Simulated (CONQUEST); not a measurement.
## InBi in CONQUEST: convergence with smearing width

The system is InBi.

```
CELL_PARAMETERS angstrom
4.83960 0.00000 0.00000
0.00000 4.95890 0.00000
0.00000 0.00000 4.95890
ATOMIC_POSITIONS crystal
Bi 0.60323 0.99897 0.50722
Bi 0.38188 0.50987 0.99273
In 0.98487 0.50714 0.51365
In 0.98819 0.98203 0.01903
```

The cell isn't the ideal one: atoms moved at random.

```yaml
Program: CONQUEST 1.3
Task: convergence study
Functional: LDA
Potentials_or_basis: PseudoDojo NC LDA, DZP, grid cutoff 120 Ha
k_mesh: 4 × 4 × 4
Occupations: fermi-dirac, width 0.4 eV
Spin: no spin polarisation
```

These are the settings of the first run; the series varies smearing width, with any setting tied to it.

Hardware: 1 thread of AMD EPYC 9B45 (Zen 5) (shared host).

Task: The values tried are 0.4 eV, 0.3 eV, 0.2 eV, 0.1 eV, 0.05 eV, 0.025 eV, 0.01 eV, 0.005 eV, loosest first. From which on does the energy stay within 1 meV/atom of the tightest run that finished?

Result: From 0.1 eV on.

| smearing width | energy less the tightest run, at zero smearing (meV/atom) | pressure (GPa) | largest force (eV/Å) | SCF cycles | CPU time (s) | peak memory (GiB) |
| --- | --- | --- | --- | --- | --- | --- |
| 0.4 eV | 3.88 | -0.38 | 0.375 | 6 | 27 | 0.88 |
| 0.3 eV | -1.19 | -0.71 | 0.374 | 6 | 28 | 0.88 |
| 0.2 eV | -2.37 | -0.92 | 0.372 | 7 | 29 | 0.88 |
| 0.1 eV | -0.97 | -1.01 | 0.370 | 7 | 29 | 0.88 |
| 0.05 eV | -0.21 | -1.02 | 0.372 | 7 | 31 | 0.88 |
| 0.025 eV | -0.07 | -1.01 | 0.372 | 7 | 30 | 0.88 |
| 0.01 eV | -0.03 | -1.01 | 0.365 | 7 | 29 | 0.88 |
| 0.005 eV | 0.00 | -1.02 | 0.361 | 7 | 29 | 0.88 |

Against the tightest run, the pressure stays within 0.1 GPa from 0.2 eV on; the largest force stays within 0.005 eV/Å from 0.01 eV on. Narrower smearing needs a denser k mesh, so at a fixed mesh the narrowest width isn't the most accurate. The tightest run that finished is the yardstick and may itself not be fully converged.

Caveat, for the tightest run too: the basis of atomic orbitals isn't converged, which shifts pressures, moduli and gaps.
